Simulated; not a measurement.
# NiPt (P4/mmm) in the unnamed code: convergence with wavefunction cutoff

Aim: find how far wavefunction cutoff must go before the results for NiPt settle, at r2SCAN. This setting moves, with any that are tied to it; all else stays.

All numbers are computed with the unnamed code; they aren't measurements. Logs are shortened: lines on timing, memory, paths and dates and some standing lists are left out, and cuts for length are marked.

## (1) The structure

Symmetry: P4/mmm, No. 123, tetragonal system. The conventional cell has a = 2.710 Å, b = 2.710 Å, c = 3.578 Å, α = 90.00°, β = 90.00°, γ = 90.00°. Around Pt (site symmetry 4/mmm) lie 8 Ni at 2.62 Å and 4 Pt at 2.71 Å. Ni (site symmetry 4/mmm) has 8 Pt at 2.62 Å and 4 Ni at 2.71 Å as nearest neighbours.

The cell comes from a database or a generator and needn't be the stable form of this composition.

## (2) With wavefunction cutoff 400 eV

input.yaml

```yaml
crystal:
  lattice:
    - [2.7099397941, 0.0, 0.0]
    - [0.0, 2.7099397941, 0.0]
    - [0.0, 0.0, 3.57832]
  atoms:
    - { symbol: Pt, position: [0.0, 0.0, 0.0] }
    - { symbol: Ni, position: [0.5, 0.5, 0.5], spin: 1.0 }
hamiltonian:
  xc: r2scan
  pseudopotentials: { kind: paw, source: jth }
magnetization:
  spin_polarized: true
kpoints:
  mp_grid: { grid: [8, 8, 6] }
scf:
  occupations: { method: methfessel_paxton, width: 0.05 }
output:
  forces: true
  stress: true
  eigenvalues: true
basis:
  ecutwfc: "400 eV"
```

Potentials or basis: JTH PAW.

The run is started by

```sh
> dft run input.yaml --threads 2 --pin off --max-ram 5632MiB --backend cpu --events-out ev --progress --plain --runs-dir out
```

Wall time 32 s (2 threads of Arm Neoverse V1, shared host); peak memory 0.52 GiB.

What came out:

```yaml
Free_energy: -16015.7167 eV
Pressure: 2.9 GPa
Band_gap_on_the_k_mesh: none (metal or under the smearing width)
Net_moment: 1.40 μB per cell
Absolute_moment: 1.58 μB per cell
Site_moments: Pt +0.41; Ni +1.06 μB
```

## (3) With wavefunction cutoff 500 eV

Changes to input.yaml since step 2:

```diff
@@ -22,2 +22,2 @@
 basis:
-  ecutwfc: "400 eV"
+  ecutwfc: "500 eV"
```

Potentials or basis: JTH PAW.

The run is started by

```sh
> dft run input.yaml --threads 2 --pin off --max-ram 5632MiB --backend cpu --events-out ev --progress --plain --runs-dir out
```

Wall time 16 s (2 threads of Arm Neoverse V1, shared host); peak memory 0.36 GiB.

What came out:

```
Free energy            : -16025.2718 eV
Pressure               : 1.4 GPa
Band gap on the k mesh : none (metal or under the smearing width)
Net moment             : 1.35 μB per cell
Absolute moment        : 1.54 μB per cell
Site moments           : Pt +0.43; Ni +1.00 μB
```

## (4) With wavefunction cutoff 600 eV

Changes to input.yaml since step 3:

```diff
@@ -22,2 +22,2 @@
 basis:
-  ecutwfc: "500 eV"
+  ecutwfc: "600 eV"
```

The run is started by

```sh
> dft run input.yaml --threads 2 --pin off --max-ram 5632MiB --backend cpu --events-out ev --progress --plain --runs-dir out
```

Run time: 22 s. Hardware: 2 threads of Arm Neoverse V1, shared host; peak memory 0.42 GiB.

Results:

```yaml
Free_energy: -16026.0588 eV
Pressure: 1.4 GPa
Band_gap_on_the_k_mesh: none (metal or under the smearing width)
Net_moment: 1.35 μB per cell
Absolute_moment: 1.54 μB per cell
Site_moments: Pt +0.43; Ni +1.00 μB
```

## (5) With wavefunction cutoff 700 eV

Changes to input.yaml since step 4:

```diff
@@ -22,2 +22,2 @@
 basis:
-  ecutwfc: "600 eV"
+  ecutwfc: "700 eV"
```

The run is started by

```sh
> dft run input.yaml --threads 2 --pin off --max-ram 5632MiB --backend cpu --events-out ev --progress --plain --runs-dir out
```

Run time: 22 s. Hardware: 2 threads of Arm Neoverse V1, shared host; peak memory 0.45 GiB.

Results:

```
Free energy            : -16026.1145 eV
Pressure               : 1.4 GPa
Band gap on the k mesh : none (metal or under the smearing width)
Net moment             : 1.35 μB per cell
Absolute moment        : 1.54 μB per cell
Site moments           : Pt +0.43; Ni +1.00 μB
```

## (6) With wavefunction cutoff 850 eV

Changes to input.yaml since step 5:

```diff
@@ -22,2 +22,2 @@
 basis:
-  ecutwfc: "700 eV"
+  ecutwfc: "850 eV"
```

Potentials or basis: JTH PAW.

The run is started by

```sh
> dft run input.yaml --threads 2 --pin off --max-ram 5632MiB --backend cpu --events-out ev --progress --plain --runs-dir out
```

Run time: 31 s. Hardware: 2 threads of Arm Neoverse V1, shared host; peak memory 0.53 GiB.

It converged, with:

```
Free energy            : -16026.3958 eV
Pressure               : 1.4 GPa
Band gap on the k mesh : none (metal or under the smearing width)
Net moment             : 1.35 μB per cell
Absolute moment        : 1.54 μB per cell
Site moments           : Pt +0.43; Ni +1.00 μB
```

## (7) With wavefunction cutoff 1000 eV

Changes to input.yaml since step 6:

```diff
@@ -22,2 +22,2 @@
 basis:
-  ecutwfc: "850 eV"
+  ecutwfc: "1000 eV"
```

The run is started by

```sh
> dft run input.yaml --threads 2 --pin off --max-ram 5632MiB --backend cpu --events-out ev --progress --plain --runs-dir out
```

Run time: 44 s. Hardware: 2 threads of Arm Neoverse V1, shared host; peak memory 0.61 GiB.

It converged, with:

- Free energy: -16026.5614 eV
- Pressure: 1.3 GPa
- Band gap on the k mesh: none (metal or under the smearing width)
- Net moment: 1.35 μB per cell
- Absolute moment: 1.54 μB per cell
- Site moments: Pt +0.43; Ni +1.00 μB

## (8) With wavefunction cutoff 1200 eV

Changes to input.yaml since step 7:

```diff
@@ -22,2 +22,2 @@
 basis:
-  ecutwfc: "1000 eV"
+  ecutwfc: "1200 eV"
```

The run is started by

```sh
> dft run input.yaml --threads 2 --pin off --max-ram 5632MiB --backend cpu --events-out ev --progress --plain --runs-dir out
```

It took 57 s on 2 threads of Arm Neoverse V1, shared host; peak memory 0.7 GiB.

It converged, with:

* Free energy: -16026.5872 eV
* Pressure: 1.3 GPa
* Band gap on the k mesh: none (metal or under the smearing width)
* Net moment: 1.35 μB per cell
* Absolute moment: 1.54 μB per cell
* Site moments: Pt +0.43; Ni +1.00 μB

## (9) With wavefunction cutoff 1400 eV

Changes to input.yaml since step 8:

```diff
@@ -22,2 +22,2 @@
 basis:
-  ecutwfc: "1200 eV"
+  ecutwfc: "1400 eV"
```

Potentials or basis: JTH PAW.

The run is started by

```sh
> dft run input.yaml --threads 2 --pin off --max-ram 5632MiB --backend cpu --events-out ev --progress --plain --runs-dir out
```

Run time: 75 s. Hardware: 2 threads of Arm Neoverse V1, shared host; peak memory 0.78 GiB.

Results (log left out):

* Free energy: -16026.5974 eV
* Pressure: 1.3 GPa
* Band gap on the k mesh: none (metal or under the smearing width)
* Net moment: 1.35 μB per cell
* Absolute moment: 1.54 μB per cell
* Site moments: Pt +0.43; Ni +1.00 μB

## (10) With wavefunction cutoff 1700 eV

Changes to input.yaml since step 9:

```diff
@@ -22,2 +22,2 @@
 basis:
-  ecutwfc: "1400 eV"
+  ecutwfc: "1700 eV"
```

Potentials or basis: JTH PAW.

The run is started by

```sh
> dft run input.yaml --threads 2 --pin off --max-ram 5632MiB --backend cpu --events-out ev --progress --plain --runs-dir out
```

Standard output:

```text
Warning: basis.ecutwfc = 1700 eV is below the records' recommended 2400 eV, and the density's cutoff is lower with it unless basis.ecutrho_ratio is high enough to keep the records' density cutoff: compare with a run at a higher cutoff
Warning: the checks of this Pt dataset prove no rule for summing its radial tables, as where they were carried onto another mesh than they were made on, and Gregory's rule is taken, under which a leading mesh point left out moves its sums only by what lay on the interval it spanned. That does not make them correct, and they differ from Quantum ESPRESSO's on this file; a re-export a fraction of a mesh step off can move them. hamiltonian.pseudopotentials.radial_quadrature: simpson_from_first_knot sums it by `pw.x`'s rule; on a PAW file no value gives `pw.x`'s numbers. What more to know: hamiltonian.pseudopotentials.radial_quadrature, in the input reference
Warning: the checks of this Ni dataset prove no rule for summing its radial tables, as where they were carried onto another mesh than they were made on, and Gregory's rule is taken, under which a leading mesh point left out moves its sums only by what lay on the interval it spanned. That does not make them correct, and they differ from Quantum ESPRESSO's on this file; a re-export a fraction of a mesh step off can move them. hamiltonian.pseudopotentials.radial_quadrature: simpson_from_first_knot sums it by `pw.x`'s rule; on a PAW file no value gives `pw.x`'s numbers. What more to know: hamiltonian.pseudopotentials.radial_quadrature, in the input reference
Warning: RAYON_NUM_THREADS=2 ignored (pool sized by the plan → 2); use --threads N
Engine: dft, aarch64-unknown-linux-gnu
Pseudopotentials: kind: paw
Pseudopotential: Pt, paw, valence charge 10, recommended cutoff 750 eV (normal), Pt.paw
Pseudopotential: Ni, paw, valence charge 18, recommended cutoff 2400 eV (normal), Ni.paw
Functional definition: r2SCAN
  parameter k0 = 0.174
  parameter k1 = 0.065
  parameter a1 = 4.9479
  exchange = r2scan_x(k0 = k0, k1 = k1, a1 = a1)
  correlation = r2scan_c
Crystal: 2 atoms, lattice volume = 26.278 Å³
Basis set: ecut = 1700 eV, 4181 PW (Γ), exchange–correlation on 160×160×200 points (64 copies of the dense FFT grid, shifted against one another)
Bands: 19, of which v1, the nominal top of the filled ones, is band 14 counted from 1 (13 counted from 0)
Symmetry: 16 space group operations
Space group: P4/mmm (ITA 123), of the structure as read, at distance tolerance 3.0e-5 Å
Magnetic group: BNS 123.339 (UNI 999), of the structure as read, at distance tolerance 3.0e-5 Å
k-points: 60 of 384
Non-local potential: Pt, projectors of the file, l = 0: 2, l = 1: 2, l = 2: 2
Non-local potential: Ni, projectors of the file, l = 0: 2, l = 1: 2, l = 2: 2
PAW form: soft (Blöchl's): semilocal exchange-correlation on the pseudo side does not see the compensation charge
PAW frozen core: Pt, regenerated for the run's functional (the file was generated under x = pbe(κ = 0.804, μ = 0.2195149727645171), c = pbe(β = 0.06672455060314922))
PAW frozen core: Ni, regenerated for the run's functional (the file was generated under x = pbe(κ = 0.804, μ = 0.2195149727645171), c = pbe(β = 0.06672455060314922))
PAW one-centre angular grid: Pt, 590 points (default); XC on 160 Gauss nodes
PAW one-centre angular grid: Ni, 590 points (default); XC on 160 Gauss nodes
Initial density: superposition of atomic densities (chi_scale 0.1, normalization cell)
Starting moments: Σ|m| = 1 μB on 1 of 2 sites
Initial wavefunctions: pseudopotential atomic-orbital guess
Functional: x = r2scan, c = r2scan; τ floored in thin density (d = 2e-4 eV/Å³)
SCF iter   1: F=—  HF=-16026.368833 eV  |F-HF|=—  |Δ(HF+E_count)|=         —  Δρ=7.48e-2 (↑3.81e-2 ↓7.48e-2)  dr2=5.08e0  dr2_τ=1.42e-1  dr2_m=9.20e-2  M=1.016 μB ∫|m|=1.062 μB  β_m=1.00  ethr=3.10e-3  ⟨swp⟩=9.7  Hψ=17142  notcnv=0
Mixer restart at iter 1: flushing history
[... 28 lines left out ...]
SCF iter  26: F=—  HF=-16026.614312 eV  |F-HF|=—  |Δ(HF+E_count)|=   3.00e-7  S|Δr|=    0.00e0  Δρ=2.05e-5 (↑1.78e-5 ↓2.05e-5)  dr2=1.25e-7  dr2_τ=2.12e-8  dr2_m=6.31e-8  M=1.350 μB ∫|m|=1.542 μB  β_m=1.20  ethr=2.82e-10  ⟨swp⟩=3.4  Hψ=5155  notcnv=0  κ⁻¹=1.6e-6(r=8)
iter 27 did not close the SCF: its close was put off for a magnetic moment that had not settled (scf_convergence_deferred on its scf_iter line)
SCF iter  27: F=-16026.614312 eV  HF=-16026.614312 eV  |F-HF|=7.13e-8  |Δ(HF+E_count)|=   1.03e-7  S|Δr|=    0.00e0  Δρ=8.80e-6 (↑8.77e-6 ↓8.80e-6)  dr2=1.29e-8  dr2_τ=7.29e-9  dr2_m=1.37e-8  M=1.350 μB ∫|m|=1.542 μB  β_m=1.20  ethr=2.82e-10  ⟨swp⟩=8.0  Hψ=11025  notcnv=0  κ⁻¹=1.0e-5(r=8)
SCF iter  28: F=-16026.614312 eV  HF=-16026.614313 eV  |F-HF|=6.46e-8  |Δ(HF+E_count)|=   1.65e-7  S|Δr|=    0.00e0  Δρ=5.09e-6 (↑5.09e-6 ↓4.67e-6)  dr2=1.17e-8  dr2_τ=9.39e-10  dr2_m=2.09e-9  M=1.350 μB ∫|m|=1.542 μB  ethr=4.62e-11  ⟨swp⟩=4.2  Hψ=11750  notcnv=0
SCF 1 converged in 28 iterations: F = -16026.614312 eV  dr2 = 1.17e-8
this state was not tested for a lower state beside it, because cold or Methfessel-Paxton smearing, or corrected tetrahedra, fill the levels in a way that the test cannot read (fill_not_monotonic; see scf.lower_state_search)
SCF converged after 28 iterations
Magnetization: 1.3500 μB (14.6750 up, 13.3250 down)
Absolute magnetization: 1.5425 μB (∫|ρ↑−ρ↓|, with the PAW one-centre terms)
Spin contamination: 0.0328 ħ² per cell (⟨S²⟩ above its minimum at these occupations)
Per-site moments (μB) at R_I (Å): [(0.4315071990017184, 1.081425245951643), (0.99910605625701, 1.081425245951643)]
Free energy (F): -16026.614312 eV
Harris-Foulkes:  -16026.614313 eV  (|F-HF|=6.46e-8)
Internal energy: -16026.614306 eV  (E = F + TS)
E sigma→0 (E₀):  -16026.614311 eV
Entropy (-TS):   -0.000007 eV (-0.003 meV/atom)
Fermi energy:    18.098486 eV
--- Per-component energies (eV) ---
  E_band       = -165.294042
  E_kinetic    = 1008.498520
  E_local      = -3855.950766  (includes V_loc(G=0)·N_el)
  E_nonlocal   = 10.441726
  E_hartree    = 1410.217141
  E_xc         = -247.360481
  E_vxc        = -360.318883  (∫ρ·V_xc dr)
  E_paw        = -10752.922799  (= ΣΔE_a)
  E_vpaw       = 182.260016  (= ΣTr[D̂ρ^β])
  E_aug_tail   = -0.000010  (compensation charges beyond the density's cutoff)
  E_vtau       = 29.346007  (kinetic-family band-sum trace: ∫τ·v_τ [+ j·A + Jᵃ·Aᵃ] dr)
  E_ewald      = -3600.121470
  E_core_change = 0.583834  (= ΣΔE_core)
  E_smearing   = -0.000007  (= −TS)
  E_closure    = 0.000000  (closes the sum)
  Σ components = -16026.614312   (vs F -16026.614312, Δ=0.00e0)
--- Forces (eV/Å), atoms counted from 1 ---
  atom   1  Pt    -0.00000000    -0.00000000     0.00000000
  atom   2  Ni     0.00000000     0.00000000     0.00000000
  max |Σ_I F_I| component: 2.01e-28 eV/Å
--- Stress (GPa, compression-positive) ---
        1.864293       0.000000       0.000000
        0.000000       1.864293       0.000000
        0.000000       0.000000       0.149955
  P = ⅓ Tr σ = 1.2928 GPa (12.928 kbar)
--- Band table (eV; the first three rows and the last of 120) ---
  k-point 0 ↑: bands = ["-89.6957", "-48.8029", "-48.4712", "-48.4712", "8.1402", "11.7262", "11.7764", "14.4991", "14.4991", "15.5234", "15.9812", "16.5849", "17.5518", "17.5518", "17.6375", "21.3669", "29.3666", "30.5011", "30.5011"]
  k-point 1 ↑: bands = ["-89.6957", "-48.8034", "-48.4713", "-48.4713", "8.5226", "11.8261", "11.9332", "14.6305", "14.6305", "15.3748", "16.0495", "16.4447", "17.2292", "17.2292", "17.5575", "19.6780", "31.2754", "31.2754", "31.5123"]
  k-point 2 ↑: bands = ["-89.6957", "-48.8043", "-48.4713", "-48.4713", "9.5058", "12.0534", "12.2732", "15.0203", "15.0203", "15.0508", "16.1067", "16.2134", "16.4894", "16.4894", "17.0495", "17.3704", "33.3113", "33.3113", "34.8645"]
  k-point 59 ↓: bands = ["-88.0272", "-46.9871", "-46.9761", "-46.9761", "11.9612", "13.1878", "13.1878", "15.4286", "16.1855", "16.1855", "16.8087", "16.8761", "17.9394", "19.3559", "25.8866", "25.8866", "26.0630", "27.2654", "27.7550"]
```

It took 76 s on 2 threads of Arm Neoverse V1, shared host; peak memory 0.94 GiB.

What came out:

```
Free energy            : -16026.6143 eV
Pressure               : 1.3 GPa
Band gap on the k mesh : none (metal or under the smearing width)
Net moment             : 1.35 μB per cell
Absolute moment        : 1.54 μB per cell
Site moments           : Pt +0.43; Ni +1.00 μB
```

## (11) Result

| wavefunction cutoff | energy less the tightest run, at zero smearing (meV/atom) | pressure (GPa) | absolute moment (μB) | SCF cycles | CPU time (s) | peak memory (GiB) |
| --- | --- | --- | --- | --- | --- | --- |
| 400 eV | 5448.79 | 2.91 | 1.58 | 34 | 63 | 0.52 |
| 500 eV | 671.25 | 1.44 | 1.54 | 29 | 32 | 0.36 |
| 600 eV | 277.76 | 1.42 | 1.54 | 28 | 43 | 0.42 |
| 700 eV | 249.90 | 1.39 | 1.54 | 27 | 43 | 0.45 |
| 850 eV | 109.27 | 1.40 | 1.54 | 27 | 60 | 0.53 |
| 1000 eV | 26.46 | 1.30 | 1.54 | 28 | 86 | 0.61 |
| 1200 eV | 13.57 | 1.29 | 1.54 | 28 | 110 | 0.7 |
| 1400 eV | 8.48 | 1.27 | 1.54 | 28 | 150 | 0.78 |
| 1700 eV | 0.00 | 1.29 | 1.54 | 28 | 150 | 0.94 |

Against the tightest run, the pressure stays within 0.1 GPa from 1000 eV on; the absolute moment stays within 0.02 μB from 500 eV on. Not settled before the last step: the energy (to 1 meV/atom). The tightest run that finished is the yardstick and may itself not be fully converged.

Caveats: the magnetic or orbital state may not be the lowest; the cutoff lies under the one recommended for these potentials.
